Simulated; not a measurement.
NiTe2 (Melonite) under changes of volume

One of the cells (22.795 Å³/atom); the others are scaled copies at fixed shape and fractional positions:

```
CELL_PARAMETERS angstrom
3.86100 0.00000 0.00000
-1.93050 3.34372 0.00000
0.00000 0.00000 5.29700
ATOMIC_POSITIONS crystal
Te 0.66667 0.33333 0.75000
Te 0.33333 0.66667 0.25000
Ni 0.00000 0.00000 0.00000
```

* Program: an electronic-structure code
* Functional: PBE
* Potentials or basis: built-in PAW
* Cutoff: 420 eV (not typed: the program's choice for these potentials)
* k mesh: 8 × 8 × 5
* Occupations: fermi-dirac, width 0.05 eV
* Spin: collinear spin, ferromagnetic start
* Starting moments: [0.0, 0.0, 1.0] μB

| volume (Å³/atom) | energy over the lowest point (meV/atom) | pressure (GPa) | largest force (eV/Å) |
| --- | --- | --- | --- |
| 21.427 | 33.17 | 7.0 | 0.428 |
| 21.883 | 16.65 | 4.8 | 0.261 |
| 22.339 | 6.03 | 2.8 | 0.108 |
| 22.795 | 0.67 | 1.0 | 0.033 |
| 23.251 | 0.00 | -0.5 | 0.163 |
| 23.707 | 3.51 | -1.9 | 0.282 |
| 24.163 | ? | ? | ? |

Question: What does the run at 24.163 Å³/atom give?

Answer: Energy over the lowest point 10.74 meV/atom; pressure -3.2 GPa; largest force 0.391 eV/Å.

Worked out: A Birch-Murnaghan fit of order 3 (a polynomial in V^(-2/3)) to the other rows has its minimum at 23.09 Å³/atom with B0 = V·E''(V) = 77 GPa and B' = 4.8 at fixed shape and positions, which overstates the stiffness. It gives 10.75 meV/atom at 24.163 Å³/atom, against the run's 10.74, and -dE/dV = -3.2 GPa, against -3.2.

Energies are extrapolated to zero smearing.

Caveats: the starting moments weren't kept.

Cost: 7 timed runs behind this (PBE single point; inputs of 3 atoms) took 9.5 to 13 s of wall time each (median 11 s), on one thread of Intel Xeon at 2.3 GHz. Launch command: `dft run input.yaml --threads 1 --pin off --max-ram 3584MiB --backend cpu --events-out ev --progress --plain --runs-dir out`. The hosts were shared with other jobs. The program was a development build.
